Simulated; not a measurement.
## What is wrong with this input? (Hf2S)

Someone meant to compute Hf2S with PBE, plane waves and PAW and wrote this input.

```yaml
crystal:
  lattice:
    - [3.3742737662, 0.0, 0.0]
    - [-1.6871368831, 2.9222068008, 0.0]
    - [0.0, 0.0, 11.71740703]
  atoms:
    - { symbol: Hf, position: [0.6666666667, 0.3333333333, 0.89981164] }
    - { symbol: Hf, position: [0.3333333333, 0.6666666667, 0.39981164] }
    - { symbol: Hf, position: [0.6666666667, 0.3333333333, 0.60018836] }
    - { symbol: Hf, position: [0.3333333333, 0.6666666667, 0.10018836] }
    - { symbol: S, position: [0.0, 0.0, 0.75] }
    - { symbol: S, position: [0.0, 0.0, 0.25] }
basis:
  ecutwfc: 420
kpoints:
  mp_grid: { grid: [12, 12, 4] }
hamiltonian:
  xc: pbe
scf:
  occupations: { method: gaussian, width: 0.1 }
  max_iter: 12
  convergence: { dr2_threshold: "1e-19 eV" }
output:
  forces: true
  stress: true
  eigenvalues: true
```

Command:

```bash
dft run input.yaml --threads 1 --pin off --max-ram 2560MiB --backend cpu --events-out ev --progress --plain --runs-dir out
```

Output, shortened (HF is the Harris–Foulkes energy, dr2 the density residual in eV):

```text
Pseudopotential: Hf, paw, valence charge 26, recommended cutoff 420 eV (normal)
Pseudopotential: S, paw, valence charge 6, recommended cutoff 420 eV (normal)
Crystal: 6 atoms, lattice volume = 115.537 Å³
Basis set: ecut = 420 eV, 2271 PW (Γ), exchange–correlation on 48×48×160 points (8 copies of the dense FFT grid, shifted against one another)
Bands: 70, of which v1, the nominal top of the filled ones, is band 58 counted from 1 (57 counted from 0)
Symmetry: 24 space group operations
Space group: P63/mmc (ITA 194), of the structure as read, at distance tolerance 4.9e-5 Å
k-points: 57 of 576
Initial density: superposition of atomic densities, corrected by the library's trained network
SCF iter   1: HF=-64695.716832 eV  Δρ=4.99e-3  dr2=4.09e-2
SCF iter   2: HF=-64695.714116 eV  Δρ=3.23e-3  dr2=2.09e-2
SCF iter   3: HF=-64695.711020 eV  Δρ=7.40e-4  dr2=1.90e-3
SCF iter   4: HF=-64695.710492 eV  Δρ=5.05e-4  dr2=5.56e-4
   ...
SCF iter  10: HF=-64695.710490 eV  Δρ=3.36e-7  dr2=1.48e-10
SCF iter  11: HF=-64695.710490 eV  Δρ=7.36e-8  dr2=7.42e-12
SCF iter  12: HF=-64695.710490 eV  Δρ=2.49e-8  dr2=7.47e-13
Error: did not converge after 12 iterations: dr2 = 7.47e-13 (threshold 1.00e-19), under the density mixer `msr1`, which `scf.mixing.algorithm: auto` chose by the deck's other keys (type `scf.mixing.algorithm: msr1` to keep it); raise `scf.max_iter`, which need not help a stalled SCF …
```

**Question.** What is wrong, and how is it cured?

**Answer.** The fault is an SCF threshold too tight for the iterations allowed. The residual can't fall so far within the iterations allowed. The cure is the default threshold.

Mended input, as a difference:

```diff
 scf:
-  max_iter: 12
-  convergence: { dr2_threshold: "1e-19 eV" }
```

With the mended input the run converges and gives no gap, a pressure of 2.19 GPa.

The mended run took 31 s on 1 thread of Intel(R) Xeon(R) Platinum 8259CL CPU @ 2.50GHz (Skylake/Cascade Lake), with other jobs on the host, peak memory 0.63 GiB.